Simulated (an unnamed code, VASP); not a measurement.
**Two plane-wave programs on CsH**

File INCAR:

```
PREC = Accurate
ENCUT = 520
EDIFF = 1E-7
ISMEAR = -1
SIGMA = 0.05
LREAL = False
LASPH = True
NELM = 100
ALGO = Normal
ISIF = 2
LWAVE = False
LCHARG = False
GGA = PE
NBANDS = 12
```

Contents of KPOINTS:

```
regular mesh
0
Gamma
  7 7 7
```

The input POSCAR:

```
CsH
1.0
    3.7668020984      0.0000000000      0.0000000000
    0.0000000000      3.7668020984      0.0000000000
    0.0000000000      0.0000000000      3.7668020984
Cs H
1 1
Direct
    0.0000000000      0.0000000000      0.0000000000
    0.5000000000      0.5000000000      0.5000000000
```

Contents of input.yaml:

```yaml
crystal:
  lattice:
    - [3.7668020984, 0.0, 0.0]
    - [0.0, 3.7668020984, 0.0]
    - [0.0, 0.0, 3.7668020984]
  atoms:
    - { symbol: Cs, position: [0.0, 0.0, 0.0] }
    - { symbol: H, position: [0.5, 0.5, 0.5] }
hamiltonian:
  xc: pbe
  pseudopotentials: { kind: paw }
kpoints:
  mp_grid: { grid: [7, 7, 7] }
scf:
  occupations: { method: fermi_dirac, width: 0.05 }
output:
  forces: true
  stress: true
  eigenvalues: true
  write_density: true
  write_potential: true
  elf: true
  volumetric_format: npy
```

Change from the starting cell: volume scaled by 0.96.

Alike in both runs: task single point; functional PBE; k mesh 7 × 7 × 7; occupations fermi-dirac, width 0.05 eV; no spin polarisation.

|  | VASP | unnamed code |
| --- | --- | --- |
| version | VASP 6.6.1 | unnamed code |
| potentials or method | VASP PAW PBE potentials, release 64 (Cs_sv, H) | unnamed-code PAW |
| plane-wave cutoff (eV) | 520 | 420 |
| valence electrons in the cell | 10 | 10 |

The unnamed code gave:

| Item | Value |
| --- | --- |
| gap on the k mesh at the Fermi level (eV) | 3.19 |
| least direct gap on the mesh (eV) | 3.20 |
| pressure (GPa) | 1.0 |

Problem. Estimate VASP's values.

Solution. gap on the k mesh at the Fermi level (eV): 3.16; least direct gap on the mesh (eV): 3.17; pressure (GPa): 1.0.

With one functional, cell and mesh, what is left measures potentials, basis and numerics.

Caveats: spin-orbit coupling is left out, which moves the levels of the heavy elements; an odd mesh through Γ misses points on the zone boundary, where band edges often lie (VASP); odd divisions of the mesh miss points on the zone boundary, where band edges often lie, so the gap on the mesh can be too wide (unnamed code).

How long it took:

|  | VASP | unnamed code |
| --- | --- | --- |
| wall time | not given | 1.2 s |
| run on | 1 core | 1 thread |
| processor | Intel Xeon 6975P-C (Granite Rapids) | Intel Xeon at 2.3 GHz |
| launch command | `mpirun -np 1 vasp_std > vasp.out` | `dft run input.yaml --threads 1 --pin off --max-ram 3584MiB --backend cpu --events-out ev --progress --plain --runs-dir out` |

Each run was timed once on a host shared with other jobs, which can slow it. A time includes anything else that the run computed. The unnamed code was a development build. These times show the scale of the cost.
